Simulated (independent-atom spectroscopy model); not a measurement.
## Data sheet for AlH₃O₃ from an independent-atom model

Density 2.74 g/cm³ (from a DFT-relaxed cell); formula mass 78.0 g/mol; mass fractions Al 34.6 %, H 3.9 %, O 61.5 %.

**Ion backscattering.** Calculated for a thin film: kinematic factor at the mean atomic weight, Rutherford cross section in the laboratory frame with L'Ecuyer screening, area = atoms × cross section. Energy loss, isotope splitting and nuclear resonances are left out, resolution is ideal, and atoms about as light as the ion give no peak.

Conditions: 1 MeV ⁴He ions, scattering angle 160°.

```tsv
energy (keV)	assignment	relative intensity	kinematic factor	cross section (b/sr)
371	O	100.0	0.3708	0.312
560	Al	95.2	0.5600	0.890
```

**Neutron scattering length density.** Computed from tabulated neutron scattering lengths and cross sections; absorption goes as the wavelength, and magnetic scattering is left out.

Wavelength 10 Å, hydrogen as deuterium at the same cell volume (the density given is that of the natural compound).

* Scattering length density: 8.65 × 10⁻⁶ Å⁻²
* Critical q: 0.0209 Å⁻¹
* Absorption coefficient: 0.0274 cm⁻¹
* Incoherent coefficient: 0.130 cm⁻¹
* N × coherent cross section (no crystal structure): 0.655 cm⁻¹
* 1/e length, absorption and incoherent: 63.4 mm
* X-ray scattering length density at Cu Kα (rₑNΣf₁, Henke): 24.1 × 10⁻⁶ Å⁻²
